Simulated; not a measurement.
YRh:

```
CELL_PARAMETERS angstrom
3.40700 0.00000 0.00000
0.00000 3.40700 0.00000
0.00000 0.00000 3.40700
ATOMIC_POSITIONS crystal
Rh 0.00000 0.00000 0.00000
Y 0.50000 0.50000 0.50000
```

```yaml
Program: an electronic-structure code
Task: relaxation of cell and atoms
Functional: PBE
Potentials_or_basis: all-electron LAPW, scalar-relativistic
Basis_error_allowed: 0.001 eV/atom
k_mesh: 8 × 8 × 8
Occupations: fermi-dirac, width 0.05 eV
Spin: no spin polarisation
```

At the start: volume 19.77 Å³/atom.

Q: Where does the relaxation end?

A: Over 4 steps the energy falls by 4.3 meV/atom and the volume is 20.27 Å³/atom (+2.5 %); space group Pm-3m (No. 221, to 0.05 Å).

Step by step:
```
step  energy change (eV)  largest force (eV/Å)  volume (Å³)
   1              0.0000                0.0000        39.55
   2             -0.0086                0.0000        40.60
   3             -0.0086                0.0000        40.54
   4             -0.0086                0.0000        40.54
```

Final structure:
```
CELL_PARAMETERS angstrom
3.43528 0.00000 0.00000
0.00000 3.43528 0.00000
0.00000 0.00000 3.43528
ATOMIC_POSITIONS crystal
Rh 0.00000 0.00000 0.00000
Y 0.50000 0.50000 0.50000
```

Cost: the PBE cell relaxation behind this (2 atoms in its input) took 46 s (wall time) on one thread of Arm Neoverse V1, with a peak memory of 0.33 GiB. The command was `dft run input.yaml --threads 1 --pin off --max-ram 3072MiB --backend cpu --events-out ev --progress --plain --runs-dir out`. The host was shared with other jobs. The program was a development build.
